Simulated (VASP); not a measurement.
Wanted: the native input for a VASP 6.6.1 run.

| Item | Value |
| --- | --- |
| Task | relaxation of shape and atoms at fixed volume |
| Functional | PBE |
| Dispersion | D3(BJ) |
| Potentials or basis | VASP PAW PBE potentials, release 64 (Si, O) |
| Cutoff | 600 eV |
| k mesh | 6 × 6 × 5 |
| Occupations | gaussian, width 0.03 eV |
| Spin | no spin polarisation |
| Further INCAR settings | ALGO = Normal; EDIFF = 1e-07; IBRION = 2; EDIFFG = -0.01; NSW = 40; ISIF = 4 |

The structure of SiO2 (Quartz) lies in POSCAR:

```
SiO2                                    
1.0
    5.0075610647     -0.0000000000      0.0000000000
   -2.5037805323      4.3366750930      0.0000000000
   -0.0000000000      0.0000000000      5.5265884206
  Si              O             
     3     6
Direct
     0.5345285951607902    1.0000000000000000    0.3333333332999970
     0.0000000000000000    0.5345285951607902    0.6666666667000030
     0.4654714048392097    0.4654714048392097    0.0000000000000000
     0.1354781726754608    0.4101542331667137    0.8871536313824081
     0.5898457668332864    0.7253239395087471    0.2204869646824051
     0.2746760604912528    0.8645218273245392    0.5538202980824111
     0.4101542331667137    0.1354781726754608    0.1128463686175919
     0.7253239395087471    0.5898457668332864    0.7795130353175949
     0.8645218273245392    0.2746760604912528    0.4461797019175889
```

The cell isn't the ideal one: a relaxed cell with its volume scaled by 1.06.

One way to write it, as run:

INCAR

```
SYSTEM = SiO2
PREC     = Accurate       ! precision mode
ENCUT    = 600            ! plane-wave cutoff, eV
EDIFF    = 1E-7           ! SCF threshold, eV
ISMEAR   = 0              ! smearing method
SIGMA    = 0.03           ! smearing width, eV
LREAL    = .FALSE.        ! projectors in reciprocal space
LASPH    = .TRUE.         ! aspherical terms in the spheres
NELM     = 80             ! most SCF steps
ALGO     = Normal         ! electronic algorithm
ISIF     = 4              ! what is computed and relaxed
LWAVE    = .FALSE.        ! write WAVECAR
LCHARG   = .FALSE.        ! write CHGCAR
GGA      = PE             ! functional
IVDW     = 12             ! dispersion correction
IBRION   = 2              ! ionic algorithm
NSW      = 40             ! ionic steps
EDIFFG   = -0.01          ! ionic threshold
KPAR     = 4
```

KPOINTS

```
regular mesh
0
G
  6 6 5
  0 0 0
```

Potentials or basis: VASP PAW PBE potentials, release 64 (Si, O).

Launch:

```console
$ cat potpaw_PBE.64/Si/POTCAR potpaw_PBE.64/O/POTCAR > POTCAR
$ mpirun -np 4 vasp_std > vasp.out
```

It gave:

```yaml
Energy_gained_by_relaxing: 19.4 meV/atom
Ionic_steps: 21
Pressure_after_relaxing: -1.9 GPa
Largest_force_after_relaxing: 0.008 eV/Å
Band_gap_on_the_k_mesh: 5.69 eV, indirect (least direct gap 6.02 eV)
Dispersion_energy_per_atom: -0.133 eV
```

Caveat: an odd mesh through Γ misses points on the zone boundary, where band edges often lie.

It took 5.5 min on 4 MPI ranks on Intel(R) Xeon(R) Platinum 8259CL CPU @ 2.50GHz (Skylake/Cascade Lake), on a shared host, peak memory 0.33 GiB a rank.
